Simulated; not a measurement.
Input and command of a calculation (plane waves; scalar-relativistic PAW potentials unless the input names others):

```yaml
crystal:
  lattice:
    - [4.0644950804, 0.0, 0.0]
    - [-2.0322475402, 3.5199559932, 0.0]
    - [0.0, 0.0, 6.408152969]
  atoms:
    - { symbol: Mg, position: [0.6666666667, 0.3333333333, 0.4946185016] }
    - { symbol: Mg, position: [0.3333333333, 0.6666666667, 0.9946185016] }
    - { symbol: Se, position: [0.6666666667, 0.3333333333, 0.8803814984] }
    - { symbol: Se, position: [0.3333333333, 0.6666666667, 0.3803814984] }
basis:
  ecutwfc: 420
kpoints:
  mp_grid: { grid: [6, 6, 4] }
hamiltonian:
  xc: pbe
scf:
  occupations: { method: fixed }
  max_iter: 60
output:
  forces: true
  eigenvalues: true
  stress: true
```

```bash
dft run input.yaml --threads 1 --pin off --max-ram 2560MiB --backend cpu --events-out ev --progress --plain --runs-dir out
```

Abridged log:
```
Pseudopotentials: kind: paw
Pseudopotential: Mg, paw, valence charge 10, recommended cutoff 420 eV (normal)
Pseudopotential: Se, paw, valence charge 16, recommended cutoff 420 eV (normal)
Functional definition: PBE
Crystal: 4 atoms, lattice volume = 91.680 Å³
Basis set: ecut = 420 eV, 1797 PW (Γ), exchange–correlation on 60×60×90 points (8 copies of the dense FFT grid, shifted against one another)
Bands: 32, of which v1, the nominal top of the filled ones, is band 26 counted from 1 (25 counted from 0)
Symmetry: 12 space group operations
Space group: P63mc (ITA 186), of the structure as read, at distance tolerance 4.5e-5 Å
k-points: 21 of 144 (time reversal used)
Initial density: superposition of atomic densities (neutral atoms: chi_scale 0, normalization atom), corrected by the library's trained network
Initial wavefunctions: pseudopotential atomic-orbital guess
Functional: x = pbe(κ = 0.804, μ = 0.21951497), c = pbe(β = 0.06672455)
SCF iter   1: F=—  HF=-14790.367698 eV  |F-HF|=—  |Δ(HF+E_count)|=         —  Δρ=5.35e-4  dr2=2.18e-4  ethr=1.77e-3  ⟨swp⟩=5.0  Hψ=2391  notcnv=0  defer=80
SCF iter   2: F=—  HF=-14790.366222 eV  |F-HF|=—  |Δ(HF+E_count)|=   1.48e-3  Δρ=3.34e-4  dr2=9.47e-5  ethr=4.18e-7  ⟨swp⟩=2.8  Hψ=1466  notcnv=0  defer=83
SCF iter   3: F=—  HF=-14790.366173 eV  |F-HF|=—  |Δ(HF+E_count)|=   4.85e-5  Δρ=1.92e-4  dr2=3.15e-5  ethr=1.82e-7  ⟨swp⟩=2.0  Hψ=1168  notcnv=0  defer=60
automatic band count: iteration 3 solves 31 bands in place of 32: the levels show a gap, and the empty bands left out lie too high to hold charge; the band table lists the bands solved (type scf.n_extra_bands for more)
SCF iter   4: F=—  HF=-14790.366196 eV  |F-HF|=—  |Δ(HF+E_count)|=   2.27e-5  Δρ=8.00e-5  dr2=5.45e-6  ethr=6.07e-8  ⟨swp⟩=2.0  Hψ=1211  notcnv=0  defer=63
SCF iter   5: F=—  HF=-14790.366199 eV  |F-HF|=—  |Δ(HF+E_count)|=   3.14e-6  Δρ=4.15e-5  dr2=9.64e-7  ethr=1.05e-8  ⟨swp⟩=2.0  Hψ=1137  notcnv=0  defer=63
SCF iter   6: F=-14790.366199 eV  HF=-14790.366199 eV  |F-HF|=2.33e-8  |Δ(HF+E_count)|=   4.79e-8  Δρ=7.35e-6  dr2=2.99e-8  ethr=1.92e-10  ⟨swp⟩=8.0  Hψ=3531  notcnv=0
SCF 1 converged in 6 iterations: F = -14790.366199 eV  dr2 = 2.99e-8
SCF converged after 6 iterations
Free energy (F): -14790.366199 eV
Harris-Foulkes:  -14790.366199 eV  (|F-HF|=2.33e-8)
Internal energy: -14790.366199 eV  (E = F + TS)
E sigma→0 (E₀):  -14790.366199 eV
Fermi energy:    5.753983 eV
--- Forces (eV/Å), atoms counted from 1 ---
  atom   1  Mg     0.00000000     0.00000000     0.00254833
  atom   2  Mg     0.00000000     0.00000000     0.00254833
  atom   3  Se     0.00000000     0.00000000    -0.00260719
  atom   4  Se     0.00000000     0.00000000    -0.00260719
--- Stress (GPa, compression-positive) ---
       10.018717       0.000000       0.000000
        0.000000      10.018717       0.000000
        0.000000       0.000000       9.944137
  P = ⅓ Tr σ = 9.9939 GPa (99.939 kbar)
```

One setting here is unusual or wrong in general: fixed occupations typed without regard to the gap (scf.occupations: {"method": "gaussian", "width": 0.02} → {"method": "fixed"}). For this cell it did little harm to the result: the run converged in 6 SCF iterations with an energy at zero smearing within 0.01 meV/atom of the reference's, pressure 9.99 GPa, largest force 0.003 eV/Å, gap on the mesh 3.17 eV. A reference run on usual settings, whose relaxation ended at this geometry, converged, and the end of its own relaxation has pressure 9.99 GPa, largest force 0.003 eV/Å, gap on the mesh 3.17 eV (its cell was held, or driven to that pressure on purpose).

Time: 4.6 s on 1 thread of Intel(R) Xeon(R) Platinum 8259CL CPU @ 2.50GHz (Skylake/Cascade Lake) (shared host), peak memory 0.35 GiB.